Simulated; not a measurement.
# GaAs: the cost of one run

Computed with an electronic-structure code (DFT LDA, scalar-relativistic, plane waves, PAW, unless a step's input says otherwise).

17 further runs of the same task are left out: 1 that didn't finish, 16 set aside as unsound or not needed.

**1. The starting structure**

It takes space group F-43m (No. 216, cubic). The conventional cell has a = 5.603 Å, b = 5.603 Å, c = 5.603 Å, α = 90.00°, β = 90.00°, γ = 90.00°. Ga (site symmetry -43m) is surrounded by 4 As at 2.43 Å. As (site symmetry -43m) has 4 Ga at 2.43 Å as nearest neighbours.

Structure file:

```xyz
2
Lattice="0.0000 2.8014 2.8014 2.8014 0.0000 2.8014 2.8014 2.8014 0.0000" Properties=species:S:1:pos:R:3 pbc="T T T"
Ga    0.0000    0.0000    0.0000
As    4.2021    4.2021    4.2021
```

This cell was relaxed beforehand with the same method: volume 21.98 Å³/atom, gap on the mesh 0.49 eV.

**2. What is varied**

The energy is mapped over volume and the cell's shape.

The axes are (1) volume per atom: 7 values from 18.47 to 25.50 Å³; (2) length along [111] over the lengths across it, relative to the cubic cell: 7 values from 0.886 to 1.128.

Nothing else is relaxed (fractional coordinates fixed). Energies count from the relaxed crystal. Points are written as (first, second).

**3. Point (18.47 Å³, 1.128)**

input.yaml reads:

```yaml
crystal:
  lattice:
    - [0.0, 2.5390431676, 2.5390431676]
    - [2.5390431676, 0.0, 2.5390431676]
    - [2.7560467236, 2.7560467236, -0.2170035561]
  atoms:
    - { symbol: Ga, position: [0.0, 0.0, 0.0] }
    - { symbol: As, position: [0.75, 0.75, 0.75] }
basis:
  ecutwfc: 420
kpoints:
  mp_grid: { grid: [12, 12, 12] }
hamiltonian:
  xc: lda
  pseudopotentials: { kind: paw, paw: { folder: soft_1 } }
scf:
  occupations: { method: gaussian, width: 0.05 }
output:
  forces: true
  stress: true
  eigenvalues: true
```

The run is started by

```
$ dft run input.yaml --threads 1 --pin off --max-ram 2048MiB --backend cpu --events-out ev --progress --plain --runs-dir out
```

What time and memory should one allow on 1 thread of Arm Neoverse N1, shared host?

About 23 s, with a peak of 0.4 GiB.
